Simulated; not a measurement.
# Cs2O (R-3m): bands and what follows from them

What do the bands of Cs2O (R-3m) imply? The runs give effective masses.

Computed with an electronic-structure code (DFT PBEsol with spin–orbit coupling, plane waves, PAW, unless a step's input says otherwise).

3 further runs of the same task are left out: 1 that didn't finish, 2 set aside as unsound or not needed. Runs told in other sessions of the task aren't counted.

### 1 Starting point

It takes space group R-3m (No. 166, trigonal). The conventional cell has a = 4.142 Å, b = 4.142 Å, c = 20.046 Å, α = 90.00°, β = 90.00°, γ = 120.00°. Cs (site symmetry 3m) is surrounded by 3 O at 2.82 Å. Around O (site symmetry -3m) lie 6 Cs at 2.82 Å.

As a file:

```cif
data_structure
_symmetry_space_group_name_H-M 'R-3m:H'
_symmetry_Int_Tables_number 166
_cell_length_a 4.1424
_cell_length_b 4.1424
_cell_length_c 20.0461
_cell_angle_alpha 90.000
_cell_angle_beta 90.000
_cell_angle_gamma 120.000
_cell_volume 297.89
loop_
_atom_site_label
_atom_site_type_symbol
_atom_site_symmetry_multiplicity
_atom_site_Wyckoff_symbol
_atom_site_fract_x
_atom_site_fract_y
_atom_site_fract_z
_atom_site_occupancy
Cs1 Cs 6 c 0.33333 0.66667 0.92559 1
O1 O 3 a 0.00000 0.00000 0.00000 1
```

Origin of the cell: volume kept, shape and atoms relaxed. An earlier run on this cell at PBEsol, without spin–orbit coupling gave -0.06 GPa at 33.099 Å³/atom (10×10×10 mesh), mesh gap 1.01 eV.

### 2 Spin-orbit coupling: bands, spin texture

The input, input.yaml:

```yaml
crystal:
  lattice:
    - [2.0711872842, 1.1958005361, 6.6820179359]
    - [-2.0711872842, 1.1958005361, 6.6820179359]
    - [0.0, -2.3916010722, 6.6820179359]
  atoms:
    - { symbol: Cs, position: [0.2589267326, 0.2589267326, 0.2589267326] }
    - { symbol: Cs, position: [0.7410732674, 0.7410732674, 0.7410732674] }
    - { symbol: O, position: [0.0, 0.0, 0.0] }
basis:
  ecutwfc: 420
  ecutrho_ratio: 4
kpoints:
  mp_grid: { grid: [8, 8, 8] }
  band_path:
    path:
      - [[0.0, 0.0, 0.0], [0.5, 0.5, 0.5], [0.81198269, 0.18801731, 0.5]]
      - [[0.5, -0.18801731, 0.18801731], [0.5, 0.0, 0.0], [0.0, 0.0, 0.0], [0.34400865, -0.34400865, 0.0]]
      - [[0.65599135, 0.0, 0.34400865], [0.5, 0.0, 0.5], [0.0, 0.0, 0.0]]
    npoints: 10
hamiltonian:
  xc: pbesol
scf:
  occupations: { method: gaussian, width: 0.05 }
output:
  forces: true
  stress: true
  eigenvalues: true
  populations: true
  eigenstates:
    nscf_kmesh: { grid: [12, 12, 12] }
    de_dk: true
    e_range: [-2.5, 3.507565335939]
  write_density: true
  write_potential: true
  elf: true
  volumetric_format: npy
magnetization:
  noncollinear: true
  spin_orbit: true
```

The run is started by

```
> dft run input.yaml --threads 4 --pin off --max-ram 9216MiB --backend cpu --events-out ev --progress --plain --runs-dir out
```

The program printed:

```text
Warning: RAYON_NUM_THREADS=4 ignored (pool sized by the plan → 4); use --threads N
basis.fft_grid_basis auto: the FFT boxes are laid along the combinations [[1, -1, 0], [0, 1, 0], [0, -1, 1]] of the cell's own vectors, 4.142, 7.097 and 4.142 Å long. The dense box has 30×48×30 points. Along the cell's own vectors, as sized, it would have 48×48×48, 2.56 times as many. Of the 12 symmetry operations that the crystal satisfies within crystal.symmetry.tolerance (time reversal apart; of a slab, those that keep its plane) the dense box along the cell's own vectors carries 12, and the one as laid loses 8 of those. basis.fft_grid_basis: typed keeps the cell's own vectors: state it where this run's energies or levels are differenced outside the engine with another run's, or held beside a run that keeps those vectors. Those combinations have planes normal to reciprocal vector 3, as the cell's own vectors have. Each planar average written beside output.write_density, output.write_potential has a row for each plane of the box: 30. The volumetric files lie along those combinations, not along the cell's own vectors: a cube or XSF file states them, and fields.json those of NumPy files.
Engine: dft, aarch64-unknown-linux-gnu
Pseudopotentials: kind: paw_fr
Pseudopotential: Cs, paw_fr, valence charge 9, recommended cutoff 420 eV (normal), Cs.paw#standard-fr
Pseudopotential: O, paw_fr, valence charge 6, recommended cutoff 420 eV (normal), O.paw#standard-fr
Functional definition: PBEsol
  exchange = pbesol_x
  correlation = pbesol_c
non-collinear run that drives no moment, with spin-orbit: no starting moment large enough to seed its density (crystal.atoms[].spin), no starting occupations that ask for one, no magnetisation constraint and no magnetic field, so the semilocal B_xc is pinned to zero
Crystal: 3 atoms, lattice volume = 99.297 Å³
Basis set: ecut = 420 eV, 1901 PW (Γ), FFT grids on a1−a2, a2, −a2+a3, exchange–correlation on 60×96×60 points (8 copies of the dense FFT grid, shifted against one another)
Bands: 32, of which v1, the nominal top of the filled ones, is band 24 counted from 1 (23 counted from 0)
Symmetry: 12 space group operations + 12 with time reversal
Magnetic group: BNS 166.98 (UNI 1328), of the structure as read, at distance tolerance 4.6e-5 Å
k-points: 65 of 512
Projection manifold: j_resolved (fully-relativistic pseudo-atomic orbitals)
Non-local potential: Cs, projectors of the file, l = 0: 3, l = 1: 4, l = 2: 4, l = 3: 4
Non-local potential: O, projectors of the file, l = 0: 2, l = 1: 4, l = 2: 2
PAW form: soft (Blöchl's): semilocal exchange-correlation on the pseudo side does not see the compensation charge
PAW frozen core: Cs, regenerated for the run's functional, and the local potential with it (the file was generated under x = pbe(κ = 0.804, μ = 0.2195149727645171), c = pbe(β = 0.06672455060314922))
PAW frozen core: O, regenerated for the run's functional, and the local potential with it (the file was generated under x = pbe(κ = 0.804, μ = 0.2195149727645171), c = pbe(β = 0.06672455060314922))
PAW one-centre angular grid: Cs, 194 points (default); XC on 64 Gauss nodes
PAW one-centre angular grid: O, 110 points (default); XC on 64 Gauss nodes
Initial density: superposition of atomic densities (chi_scale 0.1, normalization cell, long waves kept (reshape's long-wave potential 0.13 eV rms))
Initial wavefunctions: pseudopotential atomic-orbital guess
Functional: x = pbesol(κ = 0.804, μ = 0.12345679012345678), c = pbesol(β = 0.046)
SCF iter   1: F=—  HF=-11743.175900 eV  |F-HF|=—  |Δ(HF+E_count)|=         —  Δρ=1.14e-1  dr2=1.57e1  dr2_m=0.00e0 (ungated)  ethr=3.10e-3  |M|=0.00e0 ∫|m|=0.00e0 μB  |m|>n=0.0e0 m-floor=0.0e0 τ_xc=0.0e0  β_m=0.30  ⟨swp⟩=10.5  Hψ=6738  notcnv=0  defer=4
preconditioner: auto → none  [insulator: Δε(μ)=0.085 eV  Ē_g=9.571 eV  σ=0.050 eV  W_gap=0.54  n_scr=16 (ndim 8)  ℏωp=16.7 eV  f_vac=0.000  D(μ)=0.99/eV (n_scr^D=2)  ε∞_Penn≈4.0]
SCF iter   2: F=—  HF=-11743.346903 eV  |F-HF|=—  |Δ(HF+E_count)|=   1.71e-1  Δρ=7.44e-2  dr2=8.61e0  dr2_m=0.00e0 (ungated)  ethr=3.10e-3  |M|=0.00e0 ∫|m|=0.00e0 μB  |m|>n=0.0e0 m-floor=0.0e0 τ_xc=0.0e0  β_m=0.24  ⟨swp⟩=3.8  Hψ=2638  notcnv=0  defer=174
SCF iter   3: F=—  HF=-11741.547959 eV  |F-HF|=—  |Δ(HF+E_count)|=    1.80e0  Δρ=1.81e-2  dr2=9.34e-1  dr2_m=0.00e0 (ungated)  ethr=3.10e-3  |M|=0.00e0 ∫|m|=0.00e0 μB  |m|>n=0.0e0 m-floor=0.0e0 τ_xc=0.0e0  β_m=0.24  ⟨swp⟩=3.1  Hψ=1997  notcnv=0  defer=184
SCF iter   4: F=—  HF=-11741.460862 eV  |F-HF|=—  |Δ(HF+E_count)|=   8.71e-2  Δρ=2.03e-2  dr2=4.97e-1  dr2_m=0.00e0 (ungated)  ethr=3.10e-3  |M|=0.00e0 ∫|m|=0.00e0 μB  |m|>n=0.0e0 m-floor=0.0e0 τ_xc=0.0e0  β_m=0.45  ⟨swp⟩=3.5  Hψ=2098  notcnv=0  defer=166
SCF iter   5: F=—  HF=-11741.591895 eV  |F-HF|=—  |Δ(HF+E_count)|=   1.31e-1  Δρ=2.51e-2  dr2=1.12e0  dr2_m=0.00e0 (ungated)  ethr=2.07e-3  |M|=0.00e0 ∫|m|=0.00e0 μB  |m|>n=0.0e0 m-floor=0.0e0 τ_xc=0.0e0  β_m=0.43  ⟨swp⟩=2.0  Hψ=1480  notcnv=0  defer=162  recentre
SCF iter   6: F=—  HF=-11741.509319 eV  |F-HF|=—  |Δ(HF+E_count)|=   8.26e-2  Δρ=1.58e-2  dr2=5.36e-1  dr2_m=0.00e0 (ungated)  ethr=2.07e-3  |M|=0.00e0 ∫|m|=0.00e0 μB  |m|>n=0.0e0 m-floor=0.0e0 τ_xc=0.0e0  β_m=0.66  ⟨swp⟩=1.1  Hψ=968  notcnv=0  defer=162
SCF iter   7: F=—  HF=-11741.425569 eV  |F-HF|=—  |Δ(HF+E_count)|=   8.37e-2  Δρ=5.23e-4  dr2=1.62e-4  dr2_m=0.00e0 (ungated)  ethr=2.07e-3  |M|=0.00e0 ∫|m|=0.00e0 μB  |m|>n=0.0e0 m-floor=0.0e0 τ_xc=0.0e0  β_m=0.73  ⟨swp⟩=2.0  Hψ=1591  notcnv=0  defer=168
SCF iter   8: F=—  HF=-11741.425712 eV  |F-HF|=—  |Δ(HF+E_count)|=   1.43e-4  Δρ=1.21e-4  dr2=2.83e-5  dr2_m=0.00e0 (ungated)  ethr=6.74e-7  |M|=0.00e0 ∫|m|=0.00e0 μB  |m|>n=0.0e0 m-floor=0.0e0 τ_xc=0.0e0  β_m=0.73  ⟨swp⟩=2.6  Hψ=1831  notcnv=0  defer=170
SCF iter   9: F=—  HF=-11741.425713 eV  |F-HF|=—  |Δ(HF+E_count)|=   1.04e-6  Δρ=5.15e-5  dr2=3.67e-6  dr2_m=0.00e0 (ungated)  ethr=1.18e-7  |M|=0.00e0 ∫|m|=0.00e0 μB  |m|>n=0.0e0 m-floor=0.0e0 τ_xc=0.0e0  β_m=0.83  ⟨swp⟩=2.1  Hψ=1212  notcnv=0  defer=170
SCF iter  10: F=—  HF=-11741.425714 eV  |F-HF|=—  |Δ(HF+E_count)|=   1.11e-6  Δρ=1.78e-5  dr2=6.03e-7  dr2_m=0.00e0 (ungated)  ethr=1.53e-8  |M|=0.00e0 ∫|m|=0.00e0 μB  |m|>n=0.0e0 m-floor=0.0e0 τ_xc=0.0e0  β_m=0.79  ⟨swp⟩=2.0  Hψ=1169  notcnv=0  defer=170
SCF iter  11: F=—  HF=-11741.425729 eV  |F-HF|=—  |Δ(HF+E_count)|=   1.45e-5  Δρ=6.09e-6  dr2=8.53e-8  dr2_m=0.00e0 (ungated)  ethr=2.51e-9  |M|=0.00e0 ∫|m|=0.00e0 μB  |m|>n=0.0e0 m-floor=0.0e0 τ_xc=0.0e0  β_m=0.89  ⟨swp⟩=2.0  Hψ=1252  notcnv=0  defer=170
SCF iter  12: F=—  HF=-11741.425729 eV  |F-HF|=—  |Δ(HF+E_count)|=   6.51e-9  Δρ=8.43e-7  dr2=7.05e-10  dr2_m=0.00e0 (ungated)  ethr=3.56e-10  |M|=0.00e0 ∫|m|=0.00e0 μB  |m|>n=0.0e0 m-floor=0.0e0 τ_xc=0.0e0  β_m=0.75  ⟨swp⟩=2.7  Hψ=1716  notcnv=0  defer=170
SCF iter  13: F=—  HF=-11741.425729 eV  |F-HF|=—  |Δ(HF+E_count)|=  6.37e-11  Δρ=1.20e-7  dr2=1.15e-11  dr2_m=0.00e0 (ungated)  ethr=2.94e-12  |M|=0.00e0 ∫|m|=0.00e0 μB  |m|>n=0.0e0 m-floor=0.0e0 τ_xc=0.0e0  β_m=0.86  ⟨swp⟩=2.1  Hψ=1340  notcnv=0  defer=170
SCF iter  14: F=-11741.425729 eV  HF=-11741.425729 eV  |F-HF|=1.82e-12  |Δ(HF+E_count)|=  7.28e-12  Δρ=1.92e-8  dr2=3.40e-13  dr2_m=0.00e0 (ungated)  ethr=1.00e-12  |M|=0.00e0 ∫|m|=0.00e0 μB  |m|>n=0.0e0 m-floor=0.0e0 τ_xc=0.0e0  ⟨swp⟩=12.8  Hψ=5467  notcnv=0
SCF 1 converged in 14 iterations: F = -11741.425729 eV  dr2 = 3.40e-13
NSCF: frozen V_eff on 73 k-points
NSCF: frozen V_eff on 189 k-points
SCF converged after 14 iterations
Magnetization: |M| = 0.0000 μB,  M = (+0.0000, +0.0000, +0.0000) μB
Absolute magnetization: 0.0000 μB (∫|m|)
  site 0: m = (+0.0000, +0.0000, +0.0000) μB, |m| = 0.0000 μB  (R = 1.16 Å)
  site 1: m = (+0.0000, +0.0000, +0.0000) μB, |m| = 0.0000 μB  (R = 1.16 Å)
  site 2: m = (+0.0000, +0.0000, +0.0000) μB, |m| = 0.0000 μB  (R = 1.16 Å)
Free energy (F): -11741.425729 eV
Harris-Foulkes:  -11741.425729 eV  (|F-HF|=1.82e-12)
Internal energy: -11741.425729 eV  (E = F + TS)
E sigma→0 (E₀):  -11741.425729 eV
Fermi energy:    6.588679 eV
--- Per-component energies (eV) ---
  E_band       = -68.477668
  E_kinetic    = 461.540021
  E_local      = -1018.303359  (includes V_loc(G=0)·N_el)
  E_nonlocal   = 110.955796
  E_hartree    = 402.651442
  E_xc         = -420.729316
  E_vxc        = -349.207706  (∫ρ·V_xc dr)
  E_paw        = -10126.823126  (= ΣΔE_a)
  E_vpaw       = -78.767677  (= ΣTr[D̂ρ^β])
  E_aug_tail   = 0.002368  (compensation charges beyond the density's cutoff)
  E_ewald      = -1151.044603
  E_core_change = 0.325049  (= ΣΔE_core)
  E_smearing   = -0.000000  (= −TS)
  E_closure    = 0.000000  (closes the sum)
  Σ components = -11741.425729   (vs F -11741.425729, Δ=0.00e0)
--- Forces (eV/Å), atoms counted from 1 ---
  atom   1  Cs     0.00000000    -0.00000000     0.00894145
  atom   2  Cs    -0.00000000     0.00000000    -0.00894145
  atom   3  O      0.00000000     0.00000000     0.00000000
  max |Σ_I F_I| component: 1.73e-18 eV/Å
--- Stress (GPa, compression-positive) ---
       -0.177991       0.000000       0.000000
        0.000000      -0.177991       0.000000
        0.000000       0.000000       0.116926
  P = ⅓ Tr σ = -0.0797 GPa (-0.797 kbar)
--- Band table (eV; the first three rows and the last of 65) ---
  k-point 0: bands = ["-15.3959", "-15.3959", "-15.0595", "-15.0595", "-8.5654", "-8.5654", "-3.1845", "-3.1845", "-2.6049", "-2.6049", "-1.6813", "-1.6813", "-1.0584", "-1.0584", "-0.8694", "-0.8694", "-0.8564", "-0.8564", "5.1201", "5.1201", "5.4281", "5.4281", "5.4732", "5.4732", "7.0877", "7.0877", "9.7676", "9.7676", "11.2011", "11.2011", "11.2270", "11.2270"]
  k-point 1: bands = ["-15.3597", "-15.3597", "-15.0487", "-15.0487", "-8.5878", "-8.5878", "-3.2315", "-3.2315", "-2.6506", "-2.6506", "-1.7778", "-1.7778", "-1.2030", "-1.2030", "-0.9544", "-0.9544", "-0.8909", "-0.8909", "5.2679", "5.2679", "5.4132", "5.4132", "5.5163", "5.5163", "7.5369", "7.5369", "9.7987", "9.7987", "10.7635", "10.7635", "11.3293", "11.3293"]
  k-point 2: bands = ["-15.2657", "-15.2657", "-15.0268", "-15.0268", "-8.6490", "-8.6490", "-3.3299", "-3.3299", "-2.7920", "-2.7920", "-1.9727", "-1.9727", "-1.4455", "-1.4455", "-1.1862", "-1.1862", "-1.0085", "-1.0085", "5.3622", "5.3622", "5.6465", "5.6465", "5.7359", "5.7359", "8.1907", "8.1907", "9.8823", "9.8823", "10.2794", "10.2794", "10.7688", "10.7688"]
  k-point 64: bands = ["-15.3387", "-15.3387", "-15.1239", "-15.1239", "-8.5505", "-8.5505", "-2.8927", "-2.8927", "-2.8576", "-2.8576", "-1.3565", "-1.3565", "-1.3390", "-1.3390", "-1.0005", "-1.0005", "-0.9316", "-0.9316", "5.0654", "5.0654", "5.4365", "5.4365", "5.4850", "5.4850", "8.3040", "8.3040", "9.1340", "9.1340", "10.4357", "10.4357", "11.5021", "11.5021"]
--- Löwdin populations: 3 sites ---
  site symbol       q [e]
     0     Cs      8.1362
     1     Cs      8.1362
     2      O      7.2785
  spilling = 0.018716 (of n_electrons = 24.000000)
--- Fermi surface from the table of eigenstates not read: on its mesh, or on one of the eight of every second point, the electrons fill whole bands (an insulator's do; a metal wants a denser output.eigenstates.nscf_kmesh) ---
```

It took 55 s on 4 threads of Arm Neoverse V1, shared host; peak memory 1 GiB.

Read off: volume 33.099 Å³/atom, pressure -0.08 GPa, mesh gap 1.00 eV.

Levels next to the Fermi level at the named points, in eV from the valence-band top:

```csv
point,filled,empty
Γ,-0.66 -0.66 -0.61 -0.61,1.00 1.00 3.68 3.68
T,-0.65 -0.65 -0.60 -0.60,2.22 2.22 3.05 3.05
H2,-0.19 -0.19 -0.14 -0.14,3.10 3.10 3.22 3.22
H0,-0.19 -0.19 -0.14 -0.14,3.10 3.10 3.22 3.22
L,-0.28 -0.28 0.00 0.00,3.02 3.02 3.10 3.10
S0,-0.21 -0.21 -0.14 -0.14,3.08 3.08 3.23 3.23
S2,-0.21 -0.21 -0.14 -0.14,3.08 3.08 3.23 3.23
F,-0.35 -0.35 -0.11 -0.11,2.29 2.29 2.73 2.73
```

Highest filled and lowest empty level along the path:

```csv
distance (1/Å),highest filled (eV),lowest empty (eV)
0.00,-0.61,1.00
0.14,-0.61,1.18
0.28,-0.61,1.65
0.42,-0.60,2.16
0.66,-0.57,2.15
0.94,-0.32,2.23
1.23,-0.13,2.80
1.42,-0.14,3.10
1.59,-0.15,2.98
1.76,-0.07,2.96
1.93,0.00,3.01
2.16,-0.06,2.70
2.43,-0.35,2.10
2.70,-0.59,1.31
2.98,-0.61,1.12
3.29,-0.36,2.13
3.61,-0.18,2.64
3.92,-0.14,3.08
4.01,-0.14,2.91
4.16,-0.12,2.56
4.30,-0.11,2.33
4.49,-0.12,2.34
4.77,-0.25,2.47
5.04,-0.54,1.67
5.32,-0.61,1.00
```

Axes a, b and c in the maps are those of this run's conventional cell (a, b, c = 4.142, 4.142, 20.046 Å).

Density in a lattice plane of the grid's cell (edges 4.14 and 20.05 Å, at 0.000 of the third edge), which holds Cs and O.

Ten even steps from ' ' (0.01 e/Å³) to '@' (7.55 e/Å³):
```
            
            
            
            
  ..      ..
..          
            
            
            
            
            
            
            
..          
  ..      ..
            
            
            
            
@@..      ..
```
Columns run along the first of these edges and rows up along the second, over one cell in 6 and 20 even steps from the bottom left corner. Atoms in the plane (fractional): Cs at (0.00, 0.26), Cs at (0.00, 0.74), O at (0.00, 0.00).

ELF in the same plane.

Ten even steps from '0' (0.01) to '9' (0.88):
```
732823
006960
000100
982028
096069
991219
001110
005750
005750
000000
005750
005750
001110
991219
096069
982028
000100
006960
732823
291019
```
Columns run along the first of these edges and rows up along the second, over one cell in 6 and 20 even steps from the bottom left corner. Atoms in the plane (fractional): Cs at (0.00, 0.26), Cs at (0.00, 0.74), O at (0.00, 0.00).

Both are smooth fields of the valence electrons: close to the nuclei they are not physical.

The highest ELF values outside the cores: 0.83 in the shell around O, 0.6 Å from O.

[end of part 1 of 2]
